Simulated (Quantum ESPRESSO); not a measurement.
# CoO in Quantum ESPRESSO: the effect of Hubbard term

The system is CoO.

```
CELL_PARAMETERS angstrom
1.50547 0.86918 2.43993
-1.50547 0.86918 2.43993
0.00000 -1.73837 2.43993
ATOMIC_POSITIONS crystal
Co 0.00000 0.00000 0.00000
O 0.50000 0.50000 0.50000
```

The cell is a database's computed one.

Alike in all runs:

| Quantity | Value |
| --- | --- |
| Program | Quantum ESPRESSO 7.5 |
| Task | single point |
| Functional | PBEsol |
| Potentials or basis | GBRV 1.5 PBEsol |
| Cutoff | 762 eV |
| Density cutoff | 6095 eV |
| k mesh | 11 × 11 × 11 |
| Occupations | fermi-dirac, width 0.05 eV |
| Spin | collinear spin, ferromagnetic start |
| Starting moments | [2.0, 0.0] μB |
| Hubbard projectors | ortho-atomic |
| Mixing beta | 0.3 |
| Most SCF iterations | 120 |
| SCF threshold | 4e-10 Ry |

```tsv
Hubbard term	pressure (GPa)	moment (μB)
none	-8.8	2.99
Co d U = 1 eV	-7.7	3.00
Co d U = 2 eV	-6.7	3.00
Co d U = 3 eV	-5.8	3.00
Co d U = 4 eV	-4.7	2.99
Co d U = 5 eV	-3.6	2.98
Co d U = 6 eV	?	?
```

Q: What does the run with Hubbard term Co d U = 6 eV give?

A: Pressure -2.4 GPa; moment 2.92 μB.

Worked out: A straight line through the other rows of the pressure, of slope 1.03 GPa per eV, extrapolates to -2.6 GPa, against the run's -2.4. A parabola through the other rows of the moment, of slope -0.0198 μB per eV there, extrapolates to 2.96 μB, against the run's 2.92.

Caveats: a cell with one magnetic atom can't hold antiferromagnetic order, which such compounds often take.

Wall times with 2 atoms in the input: PBEsol single point, 66 s; PBEsol+U single point (6 runs), 66 to 91 s each. They ran on 2 MPI ranks of Arm Neoverse V2. Launch command: `OMP_NUM_THREADS=1 mpirun -n 2 pw.x -nk 2 -in pw.in > pw.out`. The times give a sense of scale, and aren't a controlled comparison. The hosts were shared, so the times are rough.
